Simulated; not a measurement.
# TaAl3: structure and electronic structure

What cell, bands and charges does TaAl3 have, and do the methods agree? The runs shown use PAW, LAPW and crystal datasets. Its runs: cell and atoms relaxed (PAW); the reference run (LAPW, PAW and crystal datasets).

Method: DFT PBEsol, with the methods named in each step.

## Step 1: Starting point

It takes space group I4/mmm (No. 139, tetragonal). Conventional cell: a = 3.841 Å, b = 3.841 Å, c = 8.540 Å, α = 90.00°, β = 90.00°, γ = 90.00°. Around Ta (site symmetry 4/mmm) lie 12 Al at 2.72 to 2.87 Å. Al (site symmetry 4/mmm) has 4 Ta at 2.72 Å and 8 Al at 2.87 Å as nearest neighbours. Al (site symmetry -4m2) is surrounded by 8 Al at 2.72 to 2.87 Å and 4 Ta at 2.87 Å.

As a file:

```cif
data_structure
_symmetry_space_group_name_H-M 'I4/mmm'
_symmetry_Int_Tables_number 139
_cell_length_a 3.8412
_cell_length_b 3.8412
_cell_length_c 8.5402
_cell_angle_alpha 90.000
_cell_angle_beta 90.000
_cell_angle_gamma 90.000
_cell_volume 126.01
loop_
_atom_site_label
_atom_site_type_symbol
_atom_site_symmetry_multiplicity
_atom_site_Wyckoff_symbol
_atom_site_fract_x
_atom_site_fract_y
_atom_site_fract_z
_atom_site_occupancy
Ta1 Ta 2 b 0.50000 0.50000 0.00000 1
Al1 Al 2 a 0.00000 0.00000 0.00000 1
Al2 Al 4 d 0.00000 0.50000 0.25000 1
```

The file gives the conventional cell by its symmetry; the runs use the cell typed in the input.

Atoms are numbered in the order of the input: Ta1, Al2, Al3, Al4.

## Step 2: Cell and atoms relaxed, PAW

File input.yaml:

```yaml
crystal:
  lattice:
    - [-1.9206, 1.9206, 4.2701]
    - [1.9206, -1.9206, 4.2701]
    - [1.9206, 1.9206, -4.2701]
  atoms:
    - { symbol: Ta, position: [0.5, 0.5, 0.0] }
    - { symbol: Al, position: [0.0, 0.0, 0.0] }
    - { symbol: Al, position: [0.75, 0.25, 0.5] }
    - { symbol: Al, position: [0.25, 0.75, 0.5] }
kpoints:
  mp_grid: { grid: [13, 13, 13] }
scf:
  occupations: { method: fermi_dirac, width: 0.05 }
hamiltonian:
  xc: pbesol
  pseudopotentials: { kind: paw }
output:
  forces: true
  stress: true
  write_density: true
  write_potential: true
  elf: true
  volumetric_format: npy
relax:
  f_tol: 0.005
  max_steps: 50
  cell: {}
```

Command:

```console
> dft run input.yaml --threads 1 --pin off --max-ram 3072MiB --backend cpu --events-out ev --progress --plain --runs-dir out
```

Further steps of the session: The relaxed cell, LAPW; The relaxed cell, PAW; The relaxed cell, crystal datasets.

**Question.** What will these runs give? Wanted: volume, relaxed; gap.

The runs gave:

| quantity | value |
| --- | --- |
| volume, relaxed (PAW) | 15.585 Å³/atom, I4/mmm |
| gap (LAPW) | none |

What this shows: Relaxing changes the volume by -1.1 %, to 15.59 Å³/atom. There is no gap at this level; the crystal is a metal here. PAW lies +0.12 GPa from LAPW in pressure. Spin-orbit coupling is left out, though the cell holds Ta; in elements this heavy it can shift bands and gaps by tenths of an eV.

Cost: 4 timed runs behind this (inputs of 4 atoms) took 14 s to 2.6 min of wall time each, on one thread of Arm Neoverse V1. The hosts were shared, and the program was a development build.
